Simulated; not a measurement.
## Elastic constants of BP at 5 GPa (stress–strain coefficients): input and output

These are results of DFT PBE, scalar-relativistic, plane waves, PAW, not measurements.

Launched with:
```bash
dft run input.yaml --threads 1 --pin off --max-ram 3072MiB --backend cpu --events-out ev --progress --plain --runs-dir out
```

Input (bare energies are in eV):
```yaml
crystal:
  lattice:
    - [3.1684493433, 0.0, 0.0]
    - [-1.5842246716, 2.7439576219, 0.0]
    - [0.0, 0.0, 5.2555578849]
  atoms:
    - { symbol: B, position: [0.6666666667, 0.3333333333, 0.5004750972] }
    - { symbol: B, position: [0.3333333333, 0.6666666667, 0.0004750972] }
    - { symbol: P, position: [0.6666666667, 0.3333333333, 0.8745249028] }
    - { symbol: P, position: [0.3333333333, 0.6666666667, 0.3745249028] }
basis:
  ecutwfc: 420
kpoints:
  mp_grid: { grid: [12, 12, 6] }
hamiltonian:
  xc: pbe
scf:
  occupations: { method: fixed }
output:
  forces: true
  stress: true
  eigenvalues: true
  polarization: {}
elastic:
  mode: relaxed_ion
  stencil: two_point
```

From the output:
```
--- Elastic constants: 3 strain directions × 2 members + reference (group order 12) ---
  dense FFT box of the reference and of every strained cell: 24×24×36
  strains applied: 11, 33, 23; error gains: componentwise 1.00 (the most a stress slope's error grows in a printed constant), spectral 1.41 (1 for all six strains in a standard setting)
  C = ∂σ_k/∂η_j (tension-positive GPa; Voigt order 11 22 33 23 13 12):
       431.595     71.618     34.724      0.000      0.000     -0.000
        71.618    431.595     34.724     -0.000     -0.000     -0.000
        34.680     34.680    485.558      0.000      0.000      0.000
         0.000     -0.000      0.000    137.731      0.000     -0.000
         0.000     -0.000      0.000      0.000    137.731      0.000
        -0.000      0.000     -0.000      0.000      0.000    179.988
  reference stress σ⁰ (GPa):     -4.999     -4.999     -4.999     -0.000     -0.000      0.000
  C* (energy form; C + prestress term) asymmetry max|C*_kj − C*_jk| = 4.461e-2 GPa — a small one proves nothing (zero by symmetry where the batch's group is 432, −43m or m−3m); a large one is finite-difference/SCF noise where every solve ...
  moduli (Voigt/Reuss/Hill, GPa): K = 181.20/181.15/181.17   G = 171.61/165.97/168.79   E = 386.37   ν = 0.145
  mechanically stable: yes (min eigenvalue of sym C = 137.73 GPa)
  e, the proper piezoelectric tensor (elastic.mode: relaxed_ion; C/m²; rows x y z; Voigt order 11 22 33 23 13 12):
      -0.00000    0.00000    0.00000    0.00000    0.10797    0.00000
      -0.00000    0.00000   -0.00000    0.10797    0.00000    0.00000
       0.14091    0.14091   -0.32738    0.00000    0.00000    0.00000
  ±, each entry's uncertainty from the finite density of the strings (C/m²), an estimate: the size of the correction for it that the entry includes:
       0.00000    0.00000    0.00000    0.00000    0.00228    0.00000
       0.00000    0.00000    0.00000    0.00228    0.00000    0.00000
       0.00001    0.00001    0.00443    0.00000    0.00000    0.00000
  the group's symmetry takes up to 1.2e-7 C/m² out of the measured responses: error of the strings' finite density and of the mesh across them, as far as it breaks the symmetry (raise kpoints.mp_grid and any string_points); the largest step ...
  strain η (Voigt 11):  stress-route row diagonal C_11 = 431.60 GPa, energy-path curvature d²(F+E_count+ΔE)/dδ²/Ω₀ = 431.51 GPa
         δ    σ_11 (GPa) F (eV) n_scf n_hpsi n_pw
    -2.000e-3      -5.8672       -1824.8268201       8   35457    905   relax 4 steps, max|allowed force component| 1.28e-5 eV/Å
     2.000e-3      -4.1409       -1824.8325354       8   35399    909   relax 4 steps, max|allowed force component| 1.26e-5 eV/Å
  strain η (Voigt 33):  stress-route row diagonal C_33 = 485.56 GPa, energy-path curvature d²(F+E_count+ΔE)/dδ²/Ω₀ = 485.69 GPa
         δ    σ_33 (GPa) F (eV) n_scf n_hpsi n_pw
    -2.000e-3      -5.9760       -1824.8267771       8   15650    902   relax 3 steps, max|allowed force component| 1.20e-5 eV/Å
     2.000e-3      -4.0338       -1824.8324936       8   15851    910   relax 3 steps, max|allowed force component| 1.10e-5 eV/Å
  strain η (Voigt 23):  stress-route row diagonal C_44 = 137.73 GPa, energy-path curvature d²(F+E_count+ΔE)/dδ²/Ω₀ = 140.18 GPa
         δ    σ_23 (GPa) F (eV) n_scf n_hpsi n_pw
    -2.000e-3      -0.2755       -1824.8298370       9   53093    905   relax 3 steps, max|allowed force component| 4.74e-6 eV/Å
     2.000e-3       0.2755       -1824.8298370       9   52675    905   relax 3 steps, max|allowed force component| 4.74e-6 eV/Å
--- Formal polarisation (Berry phase): one branch of a lattice of values; only differences between neighbouring runs are physical ---
  axis mesh electronic ionic p = total spread (rad) least overlap resolved gap  δp at fixed H ≤   (phases in cycles; p mod 1; gap in eV; gap and δp judge the states as solved, not the mesh's step, its ...
  b1    12×12×6         0.00000000     8.00000000     8.00000000      0.000000         0.9209        2.7454           3.7e-6
  b2    12×12×6         0.00000000     8.00000000     8.00000000      0.000000         0.9209        2.7454           3.7e-6
  b3    12×12×6         0.01044168     7.74809961     7.75854129      0.165109         0.9008        2.7454           2.9e-6
  quantum along a1:   0.06934318 e/Å² =   111.100028 µC/cm²
  quantum along a2:   0.06934318 e/Å² =   111.100028 µC/cm²
  quantum along a3:   0.11502065 e/Å² =   184.283404 µC/cm²
  P = (  0.27737273,   0.48042367,   0.89239249) e/Å² = (  444.400114,   769.723576,  1429.770399) µC/cm²  (mod the quanta)
```

Time: 110 s on 1 thread of AMD EPYC 9R45 96-Core Processor (Zen 5), with other jobs on the host, peak memory 0.53 GiB.

Other phases may be more stable at this pressure. The bands were filled as in an insulator; under compression the gap may have closed between mesh points.

This wurtzite form isn't the usual stable structure of the compound at low pressure.